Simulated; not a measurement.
**A run on Mn₃Al that went wrong**

Intended: Mn₃Al, r2SCAN, plane waves and PAW. The input:

```yaml
crystal:
  lattice:
    - [0.0, 2.858028, 2.858028]
    - [2.858028, 0.0, 2.858028]
    - [2.858028, 2.858028, 0.0]
  atoms:
    - { symbol: Mn, position: [0.75, 0.75, 0.75], spin: 3.23 }
    - { symbol: Mn, position: [0.25, 0.25, 0.25], spin: 3.23 }
    - { symbol: Mn, position: [0.0, 0.0, 0.0], spin: 0.24 }
    - { symbol: Al, position: [0.5, 0.5, 0.5] }
basis:
  ecutwfc: 500
kpoints:
  mp_grid: { grid: [12, 12, 12] }
hamiltonian:
  xc: hse
scf:
  occupations: { method: gaussian, width: 0.1 }
output:
  forces: true
  stress: true
  eigenvalues: true
  populations: true
magnetization:
  spin_polarized: true
```

Command:

```bash
dft run input.yaml --threads 1 --pin off --max-ram 2560MiB --backend cpu --events-out ev --progress --plain --runs-dir out
```

The program printed:

```text
Error: YAML parse error: error: line 16 column 7: hamiltonian.xc: unknown variant `hse`, expected one of `lda`, `lda-pw`, `pw92`, `pbe`, `pbesol`, `rpbe`, `revpbe`, `blyp`, `pbe0`, `revpbe0`, `b3lyp`, `b3lyp5`, `hse06`, `wpbeh`, `hiss`, `lc_wpbe`, `cam_b3lyp`, `hf`, `r2scan`, `r2scanh`, `r2scan0`, `r2scan50`
  --> <input>:16:7
   |
14 |   mp_grid: { grid: [12, 12, 12] }
15 | hamiltonian:
16 |   xc: hse
   |       ^ hamiltonian.xc: unknown variant `hse`, expected one of `lda`, `lda-pw`, `pw92`, `pbe`, `pbesol`, `rpbe`, `revpbe`, `blyp`, `pbe0`, `revpbe0`, `b3lyp`, `b3lyp5`, `hse06`, `wpbeh`, `hiss`, `lc_wpbe`, `cam_b3lyp`, `hf`, `r2scan`, `r2scanh`, `r2scan0`, `r2scan50`
17 | scf:
18 |   occupations: { method: gaussian, width: 0.1 }
   |
```

Task: Which fault does the input hold?
A. Spin-orbit coupling without non-collinear spin
B. A functional's name that the program doesn't know
C. A total moment locked at a wrong value
D. A smearing that washes the moments out
E. A Hubbard U on a shell that the atom lacks

Result: B. The name isn't in the program's list. The cure is a listed name.

The change to the input (which also takes the starting moments of the reference run):

```diff
 crystal:
   atoms:
-    - { symbol: Mn, position: [0.0, 0.0, 0.0], spin: 0.24 }
+    - { symbol: Mn, position: [0.0, 0.0, 0.0], spin: 0.23 }
 hamiltonian:
-  xc: hse
+  xc: r2scan
```

The mended run converges, with no gap, a pressure of 18.01 GPa.

The mended run took 91 s on 1 thread of Intel(R) Xeon(R) 6975P-C (Granite Rapids) (shared host), peak memory 1.1 GiB.